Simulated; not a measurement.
The system is Ti2FeS4 (Heideite).

```
CELL_PARAMETERS angstrom
6.66979 -1.71850 0.00000
6.66979 1.71850 0.00000
-2.64731 0.00000 5.33197
ATOMIC_POSITIONS crystal
Fe 0.00000 0.00000 0.00000
Ti 0.75000 0.75000 0.75000
Ti 0.25000 0.25000 0.25000
S 0.12500 0.12500 0.45833
S 0.87500 0.87500 0.54167
S 0.62500 0.62500 0.95833
S 0.37500 0.37500 0.04167
```

Alike in all runs: program unnamed; functional PBE; potentials or basis built-in PAW; cutoff 420 eV (not typed: the program's choice for these potentials); k mesh 8 × 8 × 5; occupations fermi-dirac, width 0.05 eV.

Starts and where they ended:

```csv
start,free energy over the lowest (meV/atom),net moment (μB),site or absolute moments (μB),gap
"collinear spin, antiferromagnetic start of up to 3 μB",0.0,2.36,"Fe +2.80; Ti -0.27; S +0.04, +0.05",none (metal or under the smearing width)
no spin polarisation,80.7,-,-,none (metal or under the smearing width)
"collinear spin, ferrimagnetic start of up to 3 μB",0.0,2.36,"Fe +2.80; Ti -0.27; S +0.04, +0.05",none (metal or under the smearing width)
"collinear spin, random start of up to 2.56 μB",0.0,-2.36,"Fe -2.80; Ti +0.27; S -0.04, -0.05",none (metal or under the smearing width)
"collinear spin, ferromagnetic start of up to 3 μB",0.0,2.36,"Fe +2.80; Ti -0.27; S +0.04, +0.05",none (metal or under the smearing width)
```

Allowing spin polarisation gains 81 meV/atom. A still lower state may exist.

Caveats: a cell with one magnetic atom can't hold antiferromagnetic order, which such compounds often take (some runs); the starting moments weren't kept (some runs).

Timing: 5 timed runs behind this (PBE single point; inputs of 7 atoms) needed 11 to 71 s of wall time each (median 64 s), on 4 threads of Intel Xeon Platinum 8175M (Skylake/Cascade Lake). Launch command: `dft run input.yaml --threads 4 --pin off --max-ram 11264MiB --backend cpu --events-out ev --progress --plain --runs-dir out`. The hosts were shared with other jobs. The program was a development build.
